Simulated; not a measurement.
Geometry optimisation: input, command and trajectory.

```yaml
crystal:
  lattice:
    - [1.4239253712, 0.8221036964, 4.9972632677]
    - [-1.4239253712, 0.8221036964, 4.9972632677]
    - [0.0, -1.6442073928, 4.9972632677]
  atoms:
    - { symbol: Na, position: [0.0, 0.0, 0.0] }
    - { symbol: Co, position: [0.5, 0.5, 0.5] }
    - { symbol: O, position: [0.2309968109, 0.2309968109, 0.2309968109] }
    - { symbol: O, position: [0.7690031891, 0.7690031891, 0.7690031891] }
basis:
  ecutwfc: 420
kpoints:
  mp_grid: { grid: [12, 12, 12] }
hamiltonian:
  xc: pbe
scf:
  occupations: { method: gaussian, width: 0.02 }
output:
  forces: true
  stress: true
  eigenvalues: true
relax:
  adjacent_minimum: "off"
  f_tol: 0.01
  max_steps: 30
  cell: { stress_tol: 0.1, fix: [volume] }
```

```bash
dft run input.yaml --threads 1 --pin off --max-ram 2560MiB --backend cpu --events-out ev --progress --plain --runs-dir out
```

Level of theory: DFT PBE, scalar-relativistic, plane waves, PAW.

The volume is held at 0.91 times that of the relaxed cell.

Of 4 frames 3 are shown, positions in Å and forces in eV/Å; the SCF threshold varies from step to step. Steps run on the plane waves of an earlier cell, with a Pulay correction in the pressure. The basis is chosen afresh for the last frame, the zero of the energies, and at times for earlier ones too; energy and pressure step there, also at an unchanged geometry. Spin polarisation was left out; whether the Co atoms would carry moments isn't shown by this run.

```xyz
4
Lattice="1.4239 0.8221 4.9973 -1.4239 0.8221 4.9973 0.0000 -1.6442 4.9973" Properties=species:S:1:pos:R:3:forces:R:3 pbc="T T T" step=1 free_energy_over_end_meV_per_atom=1.06 pressure_GPa=17.15
Na    0.0000    0.0000    0.0000    0.0000    0.0000    0.0000
Co    0.0000    0.0000    7.4959    0.0000    0.0000    0.0000
O     0.0000    0.0000    3.4631    0.0000    0.0000    0.2822
O     0.0000    0.0000   11.5287    0.0000    0.0000   -0.2822
4
Lattice="1.4253 0.8229 4.9874 -1.4253 0.8229 4.9874 0.0000 -1.6458 4.9874" Properties=species:S:1:pos:R:3:forces:R:3 pbc="T T T" step=2 free_energy_over_end_meV_per_atom=0.31 pressure_GPa=16.59
Na    0.0000    0.0000    0.0000    0.0000    0.0000    0.0000
Co    0.0000    0.0000    7.4811    0.0000    0.0000    0.0000
O     0.0000    0.0000    3.4622    0.0000    0.0000    0.1511
O     0.0000    0.0000   11.5001    0.0000    0.0000   -0.1511
4
Lattice="1.4269 0.8238 4.9764 -1.4269 0.8238 4.9764 0.0000 -1.6477 4.9764" Properties=species:S:1:pos:R:3:forces:R:3 pbc="T T T" step=4 free_energy_over_end_meV_per_atom=0.00 pressure_GPa=15.98
Na    0.0000    0.0000    0.0000    0.0000    0.0000    0.0000
Co    0.0000    0.0000    7.4646    0.0000    0.0000    0.0000
O     0.0000    0.0000    3.4613    0.0000    0.0000    0.0029
O     0.0000    0.0000   11.4678    0.0000    0.0000   -0.0029
```

The run took 30 s on 1 thread of Arm Neoverse V2 (shared host), peak memory 0.42 GiB.